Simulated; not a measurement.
TiAu:

```
Au Ti
1.0
     4.61507    0.00000    0.00000
     0.00000    2.95519    0.00000
     0.00000    0.00000    4.94751
Au Ti
2 2
Direct
  0.75000 0.50000 0.67589
  0.25000 0.50000 0.32411
  0.75000 0.00000 0.17981
  0.25000 0.00000 0.82019
```

The cell is a database's computed one.

Base run:

```yaml
Program: an electronic-structure code
Functional: PBEsol
Potentials_or_basis: built-in PAW
Cutoff: "420 eV (not typed: the program's choice for these potentials)"
k_mesh: 6 × 9 × 6
Occupations: fermi-dirac, width 0.05 eV
Spin: spin-orbit coupling, no magnetisation
```

Its results: band gap on the k mesh none (metal or under the smearing width); pressure -6.9 GPa; largest force 0.347 eV/Å.

Problem. The run is repeated on the same cell with these changes: spin from spin-orbit coupling, no magnetisation to no spin polarisation; potential files from those of the base run to others of the same set. What comes out?

Solution. Band gap on the k mesh none (metal or under the smearing width); pressure -5.9 GPa; largest force 0.330 eV/Å.

Caveats: the PAW data sets come from PBE, with cores solved anew for the run's functional, which leaves a small shift of forces and pressure; spin-orbit coupling is left out, which moves the levels of the heavy elements (some runs).

Wall-clock times with 4 atoms in the input: PBEsol band structure, 11 s; PBEsol band structure with spin-orbit coupling, 92 s. They ran on 2 threads of Arm Neoverse V2. The times give a sense of scale, and aren't a controlled comparison. The hosts were shared with other jobs. The program was a development build.
